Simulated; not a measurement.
## LiAg₃: a fit and a missing row

LiAg₃, I4/mmm, a = 4.035 Å, c = 8.136 Å. The structure is a Materials Project entry; whether it is the stable form wasn't checked. The program: r2SCAN, PAW, 500 eV, Γ-centred 14×14×14 mesh on 4 atoms, Gaussian smearing 0.10 eV; no spin polarisation. Shape and atoms are relaxed at each volume; pressure is positive in compression.

| V (Å³/atom) | P (GPa) |
| --- | --- |
| 15.563 | 5.60 |
| 16.060 | 2.53 |
| 16.557 | 0.00 |
| 17.054 | -2.07 |
| 17.550 | ? |

Take V0 = 16.557 Å³/atom, fit the third-order Birch–Murnaghan form to the other rows, and predict the missing pressure.

With the Eulerian strain f = ½[(V0/V)^(2/3) − 1] and y = P/[3f(1 + 2f)^(5/2)], the form is the line y = B0 + 1.5 B0 (B0′ − 4) f. Rows (f, y): 0.02107, 79.9; 0.01026, 78.1; -0.00976, 74.3. Means f = 0.007190, y = 77.433; Σ(Δf)² = 0.0004894, ΣΔfΔy = 0.08939; the slope is their ratio. y = 76.12 + 182.7 f GPa, so B0 = 76.1 GPa and B0′ = 4 + 2 × (182.7)/(3 × 76.12) = 5.60. At V = 17.550, f = -0.01904, y = 72.64 and P = -3.77 GPa. The run gave -3.77 GPa, the same to the digits shown. The form still works here, 33 % of the fitted range beyond its end.

Cost: 5 runs of about 9.9 core-minutes in all, on Intel Xeon 6975P-C (Granite Rapids) (shared hosts).